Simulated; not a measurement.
EuAl2Ge2:

```
Eu Ge Al
1.0
     4.21400    0.00000    0.00000
    -2.10700    3.64943    0.00000
     0.00000    0.00000    7.32000
Eu Ge Al
1 2 2
Direct
  0.00000 0.00000 0.00000
  0.66667 0.33333 0.73160
  0.33333 0.66667 0.26840
  0.66667 0.33333 0.36170
  0.33333 0.66667 0.63830
```

* Program: an electronic-structure code
* Task: relaxation of cell and atoms
* Functional: revPBE
* Dispersion: D4
* Potentials or basis: built-in PAW
* Cutoff: 420 eV (not typed: the program's choice for these potentials)
* k mesh: 7 × 7 × 4
* Occupations: fermi-dirac, width 0.05 eV
* Spin: collinear spin, ferromagnetic start
* Starting moments: [7.0, 0.0, 0.0, 0.0, 0.0] μB

At the start: volume 22.51 Å³/atom.

Q: Where does the relaxation end?

A: It ends after 5 steps and the volume is 21.52 Å³/atom (-4.4 %); space group P-3m1 (No. 164, to 0.05 Å); moment 6.84 μB per cell.

Step by step:
```
step  energy change (eV)  largest force (eV/Å)  volume (Å³)
   1              0.0000                0.3957       112.57
   2             -0.0929                0.0817       106.30
   3             -0.0964                0.0328       107.70
   4             -0.0967                0.0033       107.58
   5             -0.0953                0.0033       107.58
```

Final structure:
```xyz
5
Lattice="4.2063 0.0000 0.0000 -2.1032 3.6428 0.0000 0.0000 0.0000 7.0210" Properties=species:S:1:pos:R:3 pbc="T T T"
Eu    0.0000    0.0000    0.0000
Ge    2.1032    1.2143    5.1859
Ge    0.0000    2.4285    1.8352
Al    2.1032    1.2143    2.5874
Al    0.0000    2.4285    4.4337
```

Caveat: the plane-wave basis is chosen anew once the cell has moved, so the energies of steps on either side of that aren't comparable; without U or exact exchange the f levels are misplaced, which can close gaps and shift moments and volumes; the PAW data sets come from PBE, with cores solved anew for the run's functional, which leaves a small shift of forces and pressure.

The revPBE+D4 cell relaxation behind this (5 atoms in its input) took 21 s on 2 threads of Intel Xeon 6975P-C (Granite Rapids), with a peak memory of 0.56 GiB. Launch command: `dft run input.yaml --threads 2 --pin off --max-ram 5632MiB --backend cpu --events-out ev --progress --plain --runs-dir out`. The host was shared, and the program was a development build.
